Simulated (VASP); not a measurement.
## InTe under changes of volume

One of the cells (29.802 Å³/atom); the others are scaled copies at fixed shape and fractional positions:

```
CELL_PARAMETERS angstrom
0.00000 3.10040 3.10040
3.10040 0.00000 3.10040
3.10040 3.10040 0.00000
ATOMIC_POSITIONS crystal
Te 0.50000 0.50000 0.50000
In 0.00000 0.00000 0.00000
```

```yaml
Program: VASP 6.6.1
Functional: PBEsol
Potentials_or_basis: VASP PAW PBE potentials, release 64 (Te, In_d)
Cutoff: 520 eV
k_mesh: 8 × 8 × 8
Occupations: fermi-dirac, width 0.05 eV
Spin: no spin polarisation
```

```tsv
volume (Å³/atom)	energy over the lowest point (meV/atom)	pressure (GPa)
27.465	?	?
28.049	8.10	2.4
28.634	1.53	1.2
29.802	0.00	-0.8
30.387	4.15	-1.6
30.971	11.12	-2.3
```

Problem. What does the run at 27.465 Å³/atom give?

Solution. Energy over the lowest point 19.25 meV/atom; pressure 3.7 GPa.

Worked out: A Birch-Murnaghan fit of order 3 (a polynomial in V^(-2/3)) to the other rows has its minimum at 29.33 Å³/atom with B0 = V·E''(V) = 48 GPa and B' = 5.0. It gives 19.17 meV/atom at 27.465 Å³/atom, against the run's 19.25, and -dE/dV = 3.7 GPa, against 3.7.

Energies are extrapolated to zero smearing.

Caveats: the PAW data sets were made with another functional, which shifts forces and pressure a little.

Cost: 6 timed runs behind this (PBEsol equation of state; inputs of 2 atoms) took 13 to 20 s of wall time each (median 16 s), on one MPI rank of Intel Xeon Platinum 8559C (Emerald Rapids). Launch command: `mpirun -np 1 vasp_std > vasp.out`. The hosts were shared, so the times are rough.
